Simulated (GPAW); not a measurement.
# InAs in GPAW: convergence with k mesh

Input of the first run (k mesh 2 × 2 × 1); the others differ in this setting and in those tied to it:

The input run.py:

```python
from ase.dft.bandgap import bandgap
from ase.io import read, write
from ase.units import GPa
from gpaw import GPAW, PW

atoms = read('POSCAR')

calc = GPAW(mode=PW(600),
            xc='LDA',
            kpts={'size': (2, 2, 1), 'gamma': True},
            occupations={'name': 'fermi-dirac', 'width': 0.05},
            nbands=31,
            convergence={'density': 1e-05, 'energy': 1e-05},
            maxiter=100,
            txt='gpaw.txt')
atoms.calc = calc
energy = atoms.get_potential_energy()
forces = atoms.get_forces()
stress = atoms.get_stress()
calc.write('gs.gpw')
write('result.traj', atoms)
print(f'Energy: {energy:.6f} eV')
print('Forces (eV/A):')
print(forces.round(4))
print('Stress (GPa):', (stress / GPa).round(3))
print('Fermi level:', round(calc.get_fermi_level(), 4), 'eV')
print(f'Gap: {bandgap(calc)[0]:.4f} eV, direct: {bandgap(calc, direct=True)[0]:.4f} eV')
```

POSCAR

```
InAs
1.0
    4.3113997005      0.0000000000      0.0000000000
   -2.1556998503      3.7337816665      0.0000000000
    0.0000000000      0.0000000000      7.0887855800
In As
2 2
Direct
    0.3333333333      0.6666666667      0.0005881400
    0.6666666667      0.3333333333      0.5005881400
    0.3333333333      0.6666666667      0.3749118600
    0.6666666667      0.3333333333      0.8749118600
```

Potentials or basis: the program's PAW data sets (release 1.2.1) made for this functional, pw.

Command:

```sh
$ OMP_NUM_THREADS=1 python run.py
```

Measurements of this composition are mostly on another form, of space group No. 216.

Hardware: 1 thread of Arm Neoverse V2 (shared host).

Q: The values tried are 2 × 2 × 1, 3 × 3 × 2, 4 × 4 × 2, 5 × 5 × 3, 6 × 6 × 3, 7 × 7 × 4, 8 × 8 × 4, 10 × 10 × 5, loosest first. From which on does the pressure stay within 0.1 GPa of the tightest run that finished?

A: From 6 × 6 × 3 on.

```tsv
k mesh	energy less the tightest run, at zero smearing (meV/atom)	pressure (GPa)	largest force (eV/Å)	SCF cycles	CPU time (s)	peak memory (GiB)
2 × 2 × 1	414.38	1.74	0.403	11	5.5	0.17
3 × 3 × 2	111.04	-1.50	0.119	10	12	0.18
4 × 4 × 2	30.63	-2.15	0.052	10	15	0.18
5 × 5 × 3	13.51	-2.39	0.013	10	23	0.2
6 × 6 × 3	6.08	-2.46	0.006	10	30	0.21
7 × 7 × 4	1.70	-2.51	0.002	10	46	0.24
8 × 8 × 4	0.63	-2.52	0.003	10	58	0.26
10 × 10 × 5	0.00	-2.53	0.007	10	95	0.32
```

Against the tightest run, the energy stays within 1 meV/atom from 8 × 8 × 4 on; the largest force stays within 0.005 eV/Å from 8 × 8 × 4 on. Meshes of other sizes hit other points, so gaps and Fermi surfaces needn't settle smoothly. The tightest run that finished is the yardstick and may itself not be fully converged.
